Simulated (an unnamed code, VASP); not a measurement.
# SnS: VASP beside the unnamed code

```
Sn S
1.0
     0.00000    2.93816    2.93816
     2.93816    0.00000    2.93816
     2.93816    2.93816    0.00000
Sn S
1 1
Direct
  0.50000 0.50000 0.50000
  0.00000 0.00000 0.00000
```

Change from the starting cell: volume scaled by 1.04.

Alike in both runs: task single point; functional PBE; k mesh 8 × 8 × 8; occupations fermi-dirac, width 0.05 eV; no spin polarisation.

|  | VASP | unnamed code |
| --- | --- | --- |
| version | VASP 6.6.1 | unnamed code |
| potentials or method | VASP PAW PBE potentials, release 64 (Sn_d, S) | unnamed-code PAW |
| plane-wave cutoff (eV) | 520 | 420 |
| valence electrons in the cell | 20 | 20 |

|  | VASP | unnamed code | unnamed code less VASP |
| --- | --- | --- | --- |
| gap on the k mesh at the Fermi level (eV) | 0.44 | 0.44 | +0.001 |
| least direct gap on the mesh (eV) | 0.44 | 0.44 | +0.001 |
| pressure (GPa) | -0.9 | -0.8 | +0.04 |

Caveats: spin-orbit coupling is left out, which moves the levels of the heavy elements. A k mesh can miss the band edges.

Run times:

|  | VASP | unnamed code |
| --- | --- | --- |
| wall time | not given | 1.6 s |
| run on | 1 core | 1 thread |
| processor | Intel Xeon Platinum 8488C (Sapphire Rapids) | Intel Xeon at 2.3 GHz |
| launch command | `mpirun -np 1 vasp_std > vasp.out` | `dft run input.yaml --threads 1 --pin off --max-ram 3584MiB --backend cpu --events-out ev --progress --plain --runs-dir out` |

Each run was timed once on a host shared with other jobs, which can slow it. A run may also have computed things that aren't shown. The unnamed code was a development build. These times show the scale of the cost.
